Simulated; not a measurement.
**Relaxing TiMo**

All numbers below come from DFT PBE, scalar-relativistic, plane waves, PAW. Cutoff 420 eV, Γ-centred k mesh, Gaussian smearing, no spin polarisation in the final step.

A relaxed cell is given with its space group left out.

```xyz
2
Lattice="1.5895 -2.3337 0.0000 1.5895 2.3337 0.0000 0.0000 0.0000 4.3027" Properties=species:S:1:pos:R:3 pbc="T T T"
Ti    1.5895    0.0000    2.1514
Mo    0.0000    0.0000    0.0000
```

Formation energies are uncorrected and refer to the elements' standard structures at the same level.

What space group does it have?

Cmmm (No. 65). Conventional cell: a = 3.179 Å, b = 4.667 Å, c = 4.303 Å. Around Ti lie 4 Mo at 2.67 Å, 4 Ti at 2.82 Å, 4 Mo at 3.17 Å and 2 Ti at 3.18 Å; around Mo lie 4 Ti at 2.67 Å, 4 Mo at 2.82 Å, 4 Ti at 3.17 Å and 2 Mo at 3.18 Å.

What is its formation energy per atom?

-0.08 eV/atom.

Is it a metal?

Yes, bands cross the Fermi level on the 20×20×14 mesh.

The final run used a 20×20×14 mesh on its 2-atom cell and 0.10 eV smearing. The k mesh leaves about 4 meV/atom of noise in metals.

Cost: 2 runs of about 2.6 core-minutes in all, on Arm Neoverse V1 (shared hosts).